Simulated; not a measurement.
# SrTl (Pm-3m): reference runs, part 2 of 2

The steps go on from the part before.

**4. Single point, PBE, 30.81 Å³/atom (volume scaled by 0.94)**

The input, input.yaml:

```yaml
crystal:
  lattice:
    - [3.9496911903, 0.0, 0.0]
    - [0.0, 3.9496911903, 0.0]
    - [0.0, 0.0, 3.9496911903]
  atoms:
    - { symbol: Tl, position: [0.5, 0.5, 0.5] }
    - { symbol: Sr, position: [0.0, 0.0, 0.0] }
hamiltonian:
  xc: pbe
  pseudopotentials: { kind: paw }
kpoints:
  mp_grid: { grid: [7, 7, 7] }
scf:
  occupations: { method: fermi_dirac, width: 0.05 }
output:
  forces: true
  stress: true
  eigenvalues: true
  write_density: true
  write_potential: true
  elf: true
  volumetric_format: npy
```

The run is started by

```bash
$ dft run input.yaml --threads 2 --pin off --max-ram 5120MiB --backend cpu --events-out ev --progress --plain --runs-dir out
```

It took 0.42 s on 2 threads of AMD EPYC 9R45 (Zen 5), shared host; peak memory 0.34 GiB.

Results (log left out):

- Free energy: -14989.1645 eV
- Pressure: 3.8 GPa
- Band gap on the k mesh: none (metal or under the smearing width)

**5. Single point, PBE, 31.46 Å³/atom (volume scaled by 0.96)**

The input, input.yaml:

```yaml
crystal:
  lattice:
    - [3.9775068335, 0.0, 0.0]
    - [0.0, 3.9775068335, 0.0]
    - [0.0, 0.0, 3.9775068335]
  atoms:
    - { symbol: Tl, position: [0.5, 0.5, 0.5] }
    - { symbol: Sr, position: [0.0, 0.0, 0.0] }
hamiltonian:
  xc: pbe
  pseudopotentials: { kind: paw }
kpoints:
  mp_grid: { grid: [7, 7, 7] }
scf:
  occupations: { method: fermi_dirac, width: 0.05 }
output:
  forces: true
  stress: true
  eigenvalues: true
```

The run is started by

```bash
$ dft run input.yaml --threads 2 --pin off --max-ram 5120MiB --backend cpu --events-out ev --progress --plain --runs-dir out
```

Wall time 0.37 s (2 threads of AMD EPYC 9R45 (Zen 5), shared host); peak memory 0.33 GiB.

The run converged. Its results:

```
Free energy            : -14989.1920 eV
Pressure               : 2.9 GPa
Band gap on the k mesh : none (metal or under the smearing width)
```

**6. Single point, PBE, 32.12 Å³/atom (volume scaled by 0.98)**

input.yaml: that of step 5 with these lines changed.

```diff
@@ -2,5 +2,5 @@
   lattice:
-    - [3.9775068335, 0.0, 0.0]
-    - [0.0, 3.9775068335, 0.0]
-    - [0.0, 0.0, 3.9775068335]
+    - [4.0049387819, 0.0, 0.0]
+    - [0.0, 4.0049387819, 0.0]
+    - [0.0, 0.0, 4.0049387819]
   atoms:
```

Potentials or basis: built-in PAW.

The run is started by

```bash
$ dft run input.yaml --threads 2 --pin off --max-ram 5120MiB --backend cpu --events-out ev --progress --plain --runs-dir out
```

Wall time 0.36 s (2 threads of AMD EPYC 9R45 (Zen 5), shared host); peak memory 0.33 GiB.

It converged, with:

```yaml
Free_energy: -14989.2127 eV
Pressure: 2.2 GPa
Band_gap_on_the_k_mesh: none (metal or under the smearing width)
```

**7. Single point, PBE, 32.77 Å³/atom**

input.yaml: that of step 6 with these lines changed.

```diff
@@ -2,5 +2,5 @@
   lattice:
-    - [4.0049387819, 0.0, 0.0]
-    - [0.0, 4.0049387819, 0.0]
-    - [0.0, 0.0, 4.0049387819]
+    - [4.032, 0.0, 0.0]
+    - [0.0, 4.032, 0.0]
+    - [0.0, 0.0, 4.032]
   atoms:
@@ -19 +19,5 @@
   eigenvalues: true
+  write_density: true
+  write_potential: true
+  elf: true
+  volumetric_format: npy
```

The run is started by

```bash
$ dft run input.yaml --threads 2 --pin off --max-ram 5120MiB --backend cpu --events-out ev --progress --plain --runs-dir out
```

Run time: 0.44 s. Hardware: 2 threads of AMD EPYC 9R45 (Zen 5), shared host; peak memory 0.34 GiB.

It converged, with:

```yaml
Free_energy: -14989.2275 eV
Pressure: 1.5 GPa
Band_gap_on_the_k_mesh: none (metal or under the smearing width)
```

**8. Single point, PBE, 33.43 Å³/atom (volume scaled by 1.02)**

input.yaml: that of step 7 with these lines changed.

```diff
@@ -2,5 +2,5 @@
   lattice:
-    - [4.032, 0.0, 0.0]
-    - [0.0, 4.032, 0.0]
-    - [0.0, 0.0, 4.032]
+    - [4.0587027649, 0.0, 0.0]
+    - [0.0, 4.0587027649, 0.0]
+    - [0.0, 0.0, 4.0587027649]
   atoms:
@@ -19,5 +19 @@
   eigenvalues: true
-  write_density: true
-  write_potential: true
-  elf: true
-  volumetric_format: npy
```

The run is started by

```bash
$ dft run input.yaml --threads 2 --pin off --max-ram 5120MiB --backend cpu --events-out ev --progress --plain --runs-dir out
```

It took 0.35 s on 2 threads of AMD EPYC 9R45 (Zen 5), shared host; peak memory 0.34 GiB.

It converged, with:

```yaml
Free_energy: -14989.2370 eV
Pressure: 0.9 GPa
Band_gap_on_the_k_mesh: none (metal or under the smearing width)
```

**9. Single point, PBE, 34.09 Å³/atom (volume scaled by 1.04)**

input.yaml: that of step 8 with these lines changed.

```diff
@@ -2,5 +2,5 @@
   lattice:
-    - [4.0587027649, 0.0, 0.0]
-    - [0.0, 4.0587027649, 0.0]
-    - [0.0, 0.0, 4.0587027649]
+    - [4.0850587162, 0.0, 0.0]
+    - [0.0, 4.0850587162, 0.0]
+    - [0.0, 0.0, 4.0850587162]
   atoms:
@@ -19 +19,5 @@
   eigenvalues: true
+  write_density: true
+  write_potential: true
+  elf: true
+  volumetric_format: npy
```

Potentials or basis: built-in PAW.

The run is started by

```bash
$ dft run input.yaml --threads 2 --pin off --max-ram 5120MiB --backend cpu --events-out ev --progress --plain --runs-dir out
```

Wall time 0.45 s (2 threads of AMD EPYC 9R45 (Zen 5), shared host); peak memory 0.34 GiB.

It converged, with:

| Property | Result |
| --- | --- |
| Free energy | -14989.2417 eV |
| Pressure | 0.3 GPa |
| Band gap on the k mesh | none (metal or under the smearing width) |

**10. Single point, PBE, 34.74 Å³/atom (volume scaled by 1.06)**

input.yaml: that of step 9 with these lines changed.

```diff
@@ -2,5 +2,5 @@
   lattice:
-    - [4.0850587162, 0.0, 0.0]
-    - [0.0, 4.0850587162, 0.0]
-    - [0.0, 0.0, 4.0850587162]
+    - [4.1110789, 0.0, 0.0]
+    - [0.0, 4.1110789, 0.0]
+    - [0.0, 0.0, 4.1110789]
   atoms:
```

Potentials or basis: built-in PAW.

The run is started by

```bash
$ dft run input.yaml --threads 2 --pin off --max-ram 5120MiB --backend cpu --events-out ev --progress --plain --runs-dir out
```

The log of the run:

```text
Warning: RAYON_NUM_THREADS=2 ignored (pool sized by the plan → 2); use --threads N
Engine: dft, x86_64-unknown-linux-gnu
Pseudopotentials: kind: paw
Pseudopotential: Tl, paw, valence charge 13, recommended cutoff 420 eV (normal), Tl.paw
Pseudopotential: Sr, paw, valence charge 10, recommended cutoff 420 eV (normal), Sr.paw
Functional definition: PBE
  parameter kappa = 0.804
  parameter beta = 0.06672455060314922
  exchange = pbe_x(kappa = kappa, mu = beta*pi^2/3)
  correlation = pbe_c(beta = beta)
Crystal: 2 atoms, lattice volume = 69.481 Å³
Basis set: ecut = 420 eV, 1357 PW (Γ), exchange–correlation on 60×60×60 points (8 copies of the dense FFT grid, shifted against one another)
Bands: 16, of which v1, the nominal top of the filled ones, is band 12 counted from 1 (11 counted from 0)
Symmetry: 48 space group operations
Space group: Pm-3m (ITA 221), of the structure as read, at distance tolerance 4.1e-5 Å
k-points: 20 of 343
Non-local potential: Tl, projectors of the file, l = 0: 2, l = 1: 2, l = 2: 2, l = 3: 1
Non-local potential: Sr, projectors of the file, l = 0: 3, l = 1: 2, l = 2: 2
PAW form: soft (Blöchl's): semilocal exchange-correlation on the pseudo side does not see the compensation charge
PAW one-centre angular grid: Tl, 590 points (default); XC on 64 Gauss nodes
PAW one-centre angular grid: Sr, 110 points (default); XC on 64 Gauss nodes
Initial density: superposition of atomic densities (neutral atoms: chi_scale 0, normalization atom), corrected by the library's trained network
Initial wavefunctions: pseudopotential atomic-orbital guess
Functional: x = pbe(κ = 0.804, μ = 0.2195149727645171), c = pbe(β = 0.06672455060314922)
SCF iter   1: F=—  HF=-14989.241503 eV  |F-HF|=—  |Δ(HF+E_count)|=         —  Δρ=8.70e-4  dr2=6.43e-4  ethr=1.77e-3  ⟨swp⟩=8.9  Hψ=2048  notcnv=0
preconditioner: auto → Resta (q_TF=auto, 2.269 Å⁻¹)  ε∞=3.1  [insulator: Δε(μ)=0.334 eV  Ē_g=13.925 eV  σ=0.050 eV  W_gap=0.50  n_scr=18 (ndim 8)  ℏωp=20.4 eV  f_vac=0.000  D(μ)=1.90/eV (n_scr^D=18)  ε∞_Penn≈3.1]
SCF iter   2: F=—  HF=-14989.242237 eV  |F-HF|=—  |Δ(HF+E_count)|=   7.34e-4  Δρ=4.08e-4  dr2=8.41e-5  ethr=2.80e-6  ⟨swp⟩=3.5  Hψ=862  notcnv=0
SCF iter   3: F=—  HF=-14989.242288 eV  |F-HF|=—  |Δ(HF+E_count)|=   5.20e-5  Δρ=1.25e-4  dr2=8.01e-6  ethr=3.66e-7  ⟨swp⟩=2.0  Hψ=521  notcnv=0
SCF iter   4: F=—  HF=-14989.242294 eV  |F-HF|=—  |Δ(HF+E_count)|=   5.23e-6  Δρ=3.24e-5  dr2=4.39e-7  ethr=3.48e-8  ⟨swp⟩=3.0  Hψ=554  notcnv=0
iter 5 did not close the SCF: its close was put off for the readings that it lacked (scf_convergence_deferred on its scf_iter line)
SCF iter   5: F=-14989.242294 eV  HF=-14989.242294 eV  |F-HF|=1.35e-8  |Δ(HF+E_count)|=   4.19e-7  Δρ=5.96e-6  dr2=3.45e-8  ethr=1.91e-9  ⟨swp⟩=2.0  Hψ=546  notcnv=0
SCF iter   6: F=-14989.242294 eV  HF=-14989.242294 eV  |F-HF|=5.82e-11  |Δ(HF+E_count)|=   3.38e-9  Δρ=1.31e-6  dr2=2.20e-9  ethr=1.50e-10  ⟨swp⟩=7.6  Hψ=2245  notcnv=0
SCF 1 converged in 6 iterations: F = -14989.242294 eV  dr2 = 2.20e-9
SCF converged after 6 iterations
Free energy (F): -14989.242294 eV
Harris-Foulkes:  -14989.242294 eV  (|F-HF|=5.82e-11)
Internal energy: -14989.227882 eV  (E = F + TS)
E sigma→0 (E₀):  -14989.235088 eV
Entropy (-TS):   -0.014413 eV (-7.206 meV/atom)
Fermi energy:    8.347367 eV
--- Per-component energies (eV) ---
  E_band       = -115.191915
  E_kinetic    = 578.140719
  E_local      = -1648.767410  (includes V_loc(G=0)·N_el)
  E_nonlocal   = 518.542153
  E_hartree    = 527.475298
  E_xc         = -403.023494
  E_vxc        = -303.061940  (∫ρ·V_xc dr)
  E_paw        = -12859.771933  (= ΣΔE_a)
  E_vpaw       = -314.996995  (= ΣTr[D̂ρ^β])
  E_aug_tail   = 0.000032  (compensation charges beyond the density's cutoff)
  E_ewald      = -1701.823247
  E_smearing   = -0.014413  (= −TS)
  E_closure    = 0.000000  (closes the sum)
  Σ components = -14989.242294   (vs F -14989.242294, Δ=0.00e0)
--- Forces (eV/Å), atoms counted from 1 ---
  atom   1  Tl     0.00000000    -0.00000000    -0.00000000
  atom   2  Sr     0.00000000    -0.00000000    -0.00000000
  max |Σ_I F_I| component: 2.56e-29 eV/Å
--- Stress (GPa, compression-positive) ---
       -0.169361      -0.000000       0.000000
        0.000000      -0.169361      -0.000000
       -0.000000       0.000000      -0.169361
  P = ⅓ Tr σ = -0.1694 GPa (-1.694 kbar)
--- Band table (eV; the first three rows and the last of 20) ---
  k-point 0: bands = ["-27.5148", "-9.4690", "-9.4690", "-9.4690", "-3.0115", "-3.0115", "-2.9158", "-2.9158", "-2.9158", "0.7341", "9.6691", "9.6691", "11.1393", "11.1393", "11.1393", "12.3255"]
  k-point 1: bands = ["-27.5132", "-9.5043", "-9.4668", "-9.4668", "-3.0090", "-2.9865", "-2.9200", "-2.9200", "-2.9145", "0.9203", "8.7551", "9.7323", "10.8488", "10.8488", "10.8990", "13.2973"]
  k-point 2: bands = ["-27.5096", "-9.5823", "-9.4620", "-9.4620", "-3.0033", "-2.9308", "-2.9292", "-2.9292", "-2.9115", "1.4249", "7.0210", "9.8891", "10.3666", "10.3666", "11.7925", "13.3017"]
  k-point 19: bands = ["-27.4914", "-9.5954", "-9.5954", "-9.5951", "-2.9752", "-2.9668", "-2.9668", "-2.8118", "-2.8118", "3.4162", "7.2288", "7.2288", "7.5473", "11.8815", "12.1942", "12.1942"]
```

Wall time 0.46 s (2 threads of AMD EPYC 9R45 (Zen 5), shared host); peak memory 0.34 GiB.

What came out:

- Free energy: -14989.2423 eV
- Pressure: -0.2 GPa
- Band gap on the k mesh: none (metal or under the smearing width)

**11. Equation of state, PBE**

No new run: the results of the series are fitted here.

What came out:

```yaml
Equilibrium_volume: 34.51 Å³/atom
Bulk_modulus: 25 GPa
Pressure_derivative_of_the_bulk_modulus: 5.2
```

Energy against volume, from the lowest point:
```tsv
volume (Å³/atom)	energy (meV/atom)
30.808	38.89
31.463	25.17
32.119	14.79
32.774	7.41
33.430	2.67
34.085	0.28
34.741	0.00
```

**12. The runs side by side**

| task | cell | gap on the mesh (eV) | pressure (GPa) |
| --- | --- | --- | --- |
| single point | as given | none | 1.5 |
| single point | atoms moved at random, drawn with an rms of 0.05 Å | none | 1.5 |
| equation of state | as given | - | - |

Alike in all rows: level PBE; potentials or basis built-in PAW; no spin polarisation; k mesh 7 × 7 × 7; cutoff (eV) 420; smearing fermi-dirac 0.05 eV.

Absolute energies hang on the potentials; compare differences alone.
